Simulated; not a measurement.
Write the native input for the program that does the following.

```
Task                : density of states
Functional          : PBEsol
Potentials or basis : built-in PAW
Cutoff              : 420 eV (not typed: the program's choice for these potentials)
k mesh              : 6 × 6 × 6
Occupations         : fermi-dirac, width 0.05 eV
Spin                : no spin polarisation
```

Crystal: TiP.

```
Ti P
1.0
     4.23391    0.00000    0.00000
    -2.11696    3.66667    0.00000
     0.00000    0.00000    4.87092
Ti P
2 2
Direct
  0.33333 0.66667 0.25000
  0.66667 0.33333 0.75000
  0.66667 0.33333 0.25000
  0.33333 0.66667 0.75000
```

The cell comes from a database or a generator and needn't be the stable form of this composition.

The input as run:

input.yaml

```yaml
crystal:
  lattice:
    - [4.2339101657, 0.0, 0.0]
    - [-2.1169550828, 3.6666737608, 0.0]
    - [0.0, 0.0, 4.870924]
  atoms:
    - { symbol: Ti, position: [0.3333333333, 0.6666666667, 0.25] }
    - { symbol: Ti, position: [0.6666666667, 0.3333333333, 0.75] }
    - { symbol: P, position: [0.6666666667, 0.3333333333, 0.25] }
    - { symbol: P, position: [0.3333333333, 0.6666666667, 0.75] }
hamiltonian:
  xc: pbesol
  pseudopotentials: { kind: paw }
kpoints:
  mp_grid: { grid: [6, 6, 6] }
scf:
  occupations: { method: fermi_dirac, width: 0.05 }
  n_extra_bands: 10
output:
  forces: true
  stress: true
  eigenvalues: true
  dos: { projected: false, de: 0.05, nscf_kmesh: { grid: [9, 9, 9] } }
  write_density: true
  write_potential: true
  elf: true
  volumetric_format: npy
```

Potentials or basis: built-in PAW.

Launch:

```sh
$ dft run input.yaml --threads 2 --pin off --max-ram 5632MiB --backend cpu --events-out ev --progress --plain --runs-dir out
```

It gave:

```json
{
 "Pressure": "-3.6 GPa",
 "Band gap on the k mesh": "none (metal or under the smearing width)",
 "Density of states at the Fermi level": "3.98 states/eV per cell"
}
```

Caveat: the PAW data sets come from PBE, with cores solved anew for the run's functional, which leaves a small shift of forces and pressure; the density of states is complete only up to the lowest level of the last band computed.

Wall time 2.3 s on 2 threads of Intel(R) Xeon(R) 6975P-C (Granite Rapids) (shared host), peak memory 0.4 GiB.
